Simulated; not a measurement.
# TiRh (Pm-3m): a series of runs, part 2 of 2

The steps go on from the part before.

## (4) Band structure, revPBE

Input file input.yaml:

```yaml
crystal:
  lattice:
    - [3.115202, 0.0, 0.0]
    - [0.0, 3.115202, 0.0]
    - [0.0, 0.0, 3.115202]
  atoms:
    - { symbol: Rh, position: [0.0, 0.0, 0.0] }
    - { symbol: Ti, position: [0.5, 0.5, 0.5] }
hamiltonian:
  xc: revpbe
  pseudopotentials: { kind: paw }
kpoints:
  mp_grid: { grid: [9, 9, 9] }
  band_path:
    path:
      - [[0.0, 0.0, 0.0], [0.0, 0.5, 0.0], [0.5, 0.5, 0.0], [0.0, 0.0, 0.0], [0.5, 0.5, 0.5], [0.0, 0.5, 0.0]]
      - [[0.5, 0.5, 0.0], [0.5, 0.5, 0.5]]
    npoints: 14
scf:
  occupations: { method: fermi_dirac, width: 0.05 }
  n_extra_bands: 6
output:
  forces: true
  stress: true
  eigenvalues: true
  fatbands: false
  write_density: true
  write_potential: true
  elf: true
  volumetric_format: npy
```

Potentials or basis: built-in PAW.

On the command line:

```console
$ dft run input.yaml --threads 2 --pin off --max-ram 5632MiB --backend cpu --events-out ev --progress --plain --runs-dir out
```

Output:

```text
Warning: RAYON_NUM_THREADS=2 ignored (pool sized by the plan → 2); use --threads N
scf.n_extra_bands = 6 over 15 filled bands (N_el = 29.0): the run solves 21 bands
Engine: dft, aarch64-unknown-linux-gnu
Pseudopotentials: kind: paw
Pseudopotential: Rh, paw, valence charge 17, recommended cutoff 420 eV (normal), Rh.paw
Pseudopotential: Ti, paw, valence charge 12, recommended cutoff 420 eV (normal), Ti.paw
Functional definition: revPBE
  parameter kappa = 1.245
  parameter beta = 0.06672455060314922
  exchange = pbe_x(kappa = kappa, mu = beta*pi^2/3)
  correlation = pbe_c(beta = beta)
Crystal: 2 atoms, lattice volume = 30.231 Å³
Basis set: ecut = 420 eV, 619 PW (Γ), exchange–correlation on 48×48×48 points (8 copies of the dense FFT grid, shifted against one another)
Bands: 21, of which v1, the nominal top of the filled ones, is band 15 counted from 1 (14 counted from 0)
Symmetry: 48 space group operations
Space group: Pm-3m (ITA 221), of the structure as read, at distance tolerance 3.1e-5 Å
k-points: 35 of 729
Non-local potential: Rh, projectors of the file, l = 0: 3, l = 1: 2, l = 2: 2, l = 3: 1
Non-local potential: Ti, projectors of the file, l = 0: 3, l = 1: 2, l = 2: 3, l = 3: 1
PAW form: soft (Blöchl's): semilocal exchange-correlation on the pseudo side does not see the compensation charge
PAW frozen core: Rh, regenerated for the run's functional, and the local potential with it (the file was generated under x = pbe(κ = 0.804, μ = 0.2195149727645171), c = pbe(β = 0.06672455060314922))
PAW frozen core: Ti, regenerated for the run's functional, and the local potential with it (the file was generated under x = pbe(κ = 0.804, μ = 0.2195149727645171), c = pbe(β = 0.06672455060314922))
PAW one-centre angular grid: Rh, 590 points (default); XC on 64 Gauss nodes
PAW one-centre angular grid: Ti, 590 points (default); XC on 64 Gauss nodes
Initial density: superposition of atomic densities (neutral atoms: chi_scale 0, normalization atom), corrected by the library's trained network
Initial wavefunctions: pseudopotential atomic-orbital guess
Functional: x = revpbe(κ = 1.245, μ = 0.2195149727645171), c = pbe(β = 0.06672455060314922)
SCF iter   1: F=—  HF=-8912.439417 eV  |F-HF|=—  |Δ(HF+E_count)|=         —  Δρ=3.37e-3  dr2=2.92e-3  ethr=1.77e-3  ⟨swp⟩=4.5  Hψ=2861  notcnv=0
preconditioner: auto → none  [metal: Δε(μ)=0.001 eV  Ē_g=6.371 eV  σ=0.050 eV  W_gap=0.01  n_scr=6 (ndim 8)  ℏωp=24.4 eV  f_vac=0.000  D(μ)=3.74/eV (n_scr^D=56)  sad-step TF]
SCF iter   2: F=—  HF=-8912.439875 eV  |F-HF|=—  |Δ(HF+E_count)|=   4.58e-4  Δρ=2.04e-3  dr2=1.50e-3  ethr=1.01e-5  ⟨swp⟩=1.9  Hψ=1132  notcnv=0  defer=2
SCF iter   3: F=—  HF=-8912.439826 eV  |F-HF|=—  |Δ(HF+E_count)|=   4.82e-5  Δρ=5.12e-4  dr2=1.26e-4  ethr=5.17e-6  ⟨swp⟩=1.0  Hψ=727  notcnv=0  defer=2
SCF iter   4: F=—  HF=-8912.439816 eV  |F-HF|=—  |Δ(HF+E_count)|=   1.08e-5  Δρ=1.50e-4  dr2=4.25e-6  ethr=4.34e-7  ⟨swp⟩=1.2  Hψ=746  notcnv=0  defer=2
SCF iter   5: F=—  HF=-8912.439817 eV  |F-HF|=—  |Δ(HF+E_count)|=   1.71e-6  Δρ=2.30e-5  dr2=1.11e-7  ethr=1.47e-8  ⟨swp⟩=2.3  Hψ=1018  notcnv=0  defer=2
SCF iter   6: F=-8912.439817 eV  HF=-8912.439817 eV  |F-HF|=3.06e-10  |Δ(HF+E_count)|=   1.51e-8  Δρ=1.60e-6  dr2=4.95e-10  ethr=3.45e-10  ⟨swp⟩=7.7  Hψ=3794  notcnv=0
SCF 1 converged in 6 iterations: F = -8912.439817 eV  dr2 = 4.95e-10
NSCF: frozen V_eff on 86 k-points
SCF converged after 6 iterations
Free energy (F): -8912.439817 eV
Harris-Foulkes:  -8912.439817 eV  (|F-HF|=3.06e-10)
Internal energy: -8912.410561 eV  (E = F + TS)
E sigma→0 (E₀):  -8912.425189 eV
Entropy (-TS):   -0.029256 eV (-14.628 meV/atom)
Fermi energy:    18.446404 eV
--- Per-component energies (eV) ---
  E_band       = -263.954445
  E_kinetic    = 846.156138
  E_local      = -2492.466202  (includes V_loc(G=0)·N_el)
  E_nonlocal   = 360.328913
  E_hartree    = 932.105445
  E_xc         = -320.478868
  E_vxc        = -401.538324  (∫ρ·V_xc dr)
  E_paw        = -4642.334830  (= ΣΔE_a)
  E_vpaw       = -440.647751  (= ΣTr[D̂ρ^β])
  E_aug_tail   = 0.001015  (compensation charges beyond the density's cutoff)
  E_ewald      = -3595.609516
  E_core_change = -0.112657  (= ΣΔE_core)
  E_smearing   = -0.029256  (= −TS)
  E_closure    = 0.000000  (closes the sum)
  Σ components = -8912.439817   (vs F -8912.439817, Δ=0.00e0)
--- Forces (eV/Å), atoms counted from 1 ---
  atom   1  Rh    -0.00000000     0.00000000     0.00000000
  atom   2  Ti    -0.00000000    -0.00000000    -0.00000000
  max |Σ_I F_I| component: 9.33e-30 eV/Å
--- Stress (GPa, compression-positive) ---
        1.987463       0.000000       0.000000
       -0.000000       1.987463       0.000000
        0.000000       0.000000       1.987463
  P = ⅓ Tr σ = 1.9875 GPa (19.875 kbar)
--- Band table (eV; the first three rows and the last of 35) ---
  k-point 0: bands = ["-60.4620", "-39.2630", "-28.3305", "-28.3305", "-28.3305", "-15.3577", "-15.3577", "-15.3577", "10.9491", "13.2884", "13.2884", "16.0829", "16.0829", "16.0829", "19.1919", "19.1919", "20.8275", "20.8275", "20.8275", "26.9452", "26.9452"]
  k-point 1: bands = ["-60.4614", "-39.2613", "-28.3395", "-28.3294", "-28.3294", "-15.3817", "-15.3571", "-15.3571", "11.1876", "13.3930", "13.4441", "16.0434", "16.0434", "16.1448", "19.0116", "19.2562", "20.4803", "20.4803", "20.7307", "26.0091", "27.5791"]
  k-point 2: bands = ["-60.4598", "-39.2571", "-28.3622", "-28.3266", "-28.3266", "-15.4422", "-15.3557", "-15.3557", "11.8571", "13.6891", "13.8583", "15.9492", "15.9492", "16.3134", "18.5264", "19.3936", "19.7685", "19.7685", "20.4745", "24.1202", "29.1415"]
  k-point 34: bands = ["-60.4465", "-39.2125", "-28.3955", "-28.3951", "-28.3951", "-15.5144", "-15.5144", "-15.5127", "14.3227", "14.4310", "14.4310", "16.4449", "16.4449", "16.5456", "17.8511", "17.8511", "20.7206", "20.7206", "25.5892", "26.8553", "26.8553"]
```

bands.tsv:

```text
# k_distance	band_0	band_1	band_2	band_3	band_4	band_5	band_6	band_7	band_8	band_9	band_10	band_11	band_12	band_13	band_14	band_15	band_16	band_17	band_18	band_19	band_20
# fermi_ev = 18.446404
[... 98 lines left out ...]
7.480460	-78.892733	-57.658207	-46.844041	-46.844041	-46.839269	-33.965766	-33.965766	-33.956762	-4.103396	-4.021112	-4.021112	-2.163311	-1.743026	-1.743026	-0.810946	-0.607466	2.272055	2.353716	7.954670	8.039776	8.039776
7.552493	-78.892548	-57.657551	-46.843595	-46.843595	-46.842393	-33.965880	-33.965880	-33.963604	-4.055295	-4.034470	-4.034470	-1.917136	-1.797740	-1.797740	-0.808621	-0.744248	2.335109	2.356167	8.044366	8.603032	8.603032
7.624527	-78.892484	-57.657329	-46.843432	-46.843432	-46.843432	-33.965915	-33.965915	-33.965915	-4.038958	-4.038958	-4.038958	-1.816046	-1.816046	-1.816046	-0.807831	-0.807831	2.357013	2.357013	8.091033	9.082070	9.082070
```

rho_z.tsv:

```text
# z_ang	rho[e/angstrom^3]
# format = dft-planar-average/11
# lattice	3.115202000	0.000000000	0.000000000
# lattice	0.000000000	3.115202000	0.000000000
# lattice	0.000000000	0.000000000	3.115202000
# sites	2
# site	45	0.000000000	0.000000000	0.000000000
# site	22	1.557601000	1.557601000	1.557601000
0.000000	1.684065e0
0.129800	1.611610e0
0.259600	1.408485e0
0.389400	1.122971e0
0.519200	8.308794e-1
0.649000	5.982006e-1
[... 16 lines left out ...]
2.855602	1.408485e0
2.985402	1.611610e0
```

Wall time 2.4 s (2 threads of Arm Neoverse N1, shared host); peak memory 0.38 GiB.

What came out:

```
Free energy            : -8912.4398 eV
Pressure               : 2.0 GPa
Band gap on the k mesh : none (metal or under the smearing width)
```

Levels at the corners of the path, in eV from the Fermi level:
| point | band 13 | band 14 | band 15 | band 16 | band 17 | band 18 |
| --- | --- | --- | --- | --- | --- | --- |
| Γ | -2.36 | -2.36 | 0.75 | 0.75 | 2.38 | 2.38 |
| X | -2.66 | -1.73 | -1.12 | 0.26 | 0.26 | 0.48 |
| M | -0.87 | -0.09 | 0.64 | 0.64 | 1.14 | 2.29 |
| Γ | -2.36 | -2.36 | 0.75 | 0.75 | 2.38 | 2.38 |
| R | -1.82 | -1.82 | -0.81 | -0.81 | 2.36 | 2.36 |
| X | -2.66 | -1.73 | -1.12 | 0.26 | 0.26 | 0.48 |
| M | -0.87 | -0.09 | 0.64 | 0.64 | 1.14 | 2.29 |
| R | -1.82 | -1.82 | -0.81 | -0.81 | 2.36 | 2.36 |

Caveat: the PAW data sets come from PBE, with cores solved anew for the run's functional, which leaves a small shift of forces and pressure.

## (5) Overview

```csv
level,spin,k mesh,gap on the mesh (eV),pressure (GPa)
PBEsol,"SOC, no magnetisation",7 × 7 × 7,none,-8.3
RPBE,off,9 × 9 × 9,none,3.1
revPBE,off,9 × 9 × 9,none,2.0
```

Alike in all rows: task band structure; potentials or basis built-in PAW; cell as given; cutoff (eV) 420; smearing fermi-dirac 0.05 eV.

The pressure there spans -8.3 GPa (PBEsol) to 3.1 GPa (RPBE); a positive pressure means that this level wants a larger cell, a negative one a smaller.

Caveats: the PAW data sets come from PBE, with cores solved anew for the run's functional, which leaves a small shift of forces and pressure.

Absolute energies hang on the potentials; compare differences alone.
